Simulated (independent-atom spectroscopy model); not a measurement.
**Rh₂Se₃: electron backscattering and penetration**

Material: Rh₂Se₃, density 8.01 g/cm³ (from a DFT-relaxed cell). Simulated by single-scattering Monte Carlo in a thick homogeneous target (6000 tracks per energy, so values carry statistical noise): Dirac partial-wave elastic cross sections of free atoms and continuous slowing down by the Joy-Luo formula, without straggling or secondary electrons. Tracks are followed down to 3 % of the beam energy or 100 eV, whichever is larger.

Input settings:

```yaml
task: "sem"
elements: ["Rh", "Se"]
counts: [2, 3]
density: 8.01   # g/cm^3
beam_energy: [2, 3, 20]   # keV
tilt: 60   # deg
```

Beam tilt 60° from the normal.

| beam (keV) | backscatter coefficient | mean exit energy / beam energy | depth holding 99 % of tracks (nm) | median deposition depth (nm) | radius holding 90 % of exits (nm) |
| --- | --- | --- | --- | --- | --- |
| 2 | 0.52 | 0.74 | 31 | 6.9 | 19 |
| 3 | 0.51 | 0.75 | 55 | 13 | 34 |
| 20 | 0.54 | 0.80 | 1100 | 280 | 630 |

Run: 0.69 s of CPU time on 1 thread of Intel(R) Xeon(R) Processor @ 2.60GHz (shared host), peak memory 0.87 GiB.
